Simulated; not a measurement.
AlRh:

```
Rh Al
1.0
     2.97732    0.00000    0.00000
     0.00000    2.97732    0.00000
     0.00000    0.00000    2.97732
Rh Al
1 1
Direct
  0.50000 0.50000 0.50000
  0.00000 0.00000 0.00000
```

The cell comes from a database or a generator and needn't be the stable form of this composition.

| Property | Result |
| --- | --- |
| Program | unnamed code |
| Task | relaxation of cell and atoms |
| Functional | BLYP |
| Dispersion | D4 |
| Potentials or basis | built-in PAW |
| Cutoff | 420 eV (not typed: the program's choice for these potentials) |
| k mesh | 9 × 9 × 9 |
| Occupations | fermi-dirac, width 0.05 eV |
| Spin | no spin polarisation |

At the start: volume 13.20 Å³/atom.

**Question.** Where does the relaxation end?

**Answer.** It ends after 4 steps and the volume is 12.99 Å³/atom (-1.5 %); space group Pm-3m (No. 221, to 0.05 Å).

Step by step:
| step | energy change (eV) | largest force (eV/Å) | volume (Å³) |
| --- | --- | --- | --- |
| 1 | 0.0000 | 0.0000 | 26.39 |
| 2 | -0.0043 | 0.0000 | 25.93 |
| 3 | -0.0043 | 0.0000 | 25.99 |
| 4 | -0.0041 | 0.0000 | 25.99 |

Final structure:
```
Rh Al
1.0
     2.96202    0.00000    0.00000
     0.00000    2.96202    0.00000
     0.00000    0.00000    2.96202
Rh Al
1 1
Direct
  0.50000 0.50000 0.50000
  0.00000 0.00000 0.00000
```

Caveat: the plane-wave basis is chosen anew once the cell has moved, so the energies of steps on either side of that aren't comparable; pairwise dispersion overbinds metals, which lowers pressure and volume; the PAW data sets come from PBE, with cores solved anew for the run's functional, which leaves a small shift of forces and pressure.

The BLYP+D4 cell relaxation behind this (2 atoms in its input) took 3.2 s on 2 threads of Intel Xeon Platinum 8259CL (Skylake/Cascade Lake), with a peak memory of 0.35 GiB. Launch command: `dft run input.yaml --threads 2 --pin off --max-ram 5632MiB --backend cpu --events-out ev --progress --plain --runs-dir out`. The host was shared, and the program was a development build.
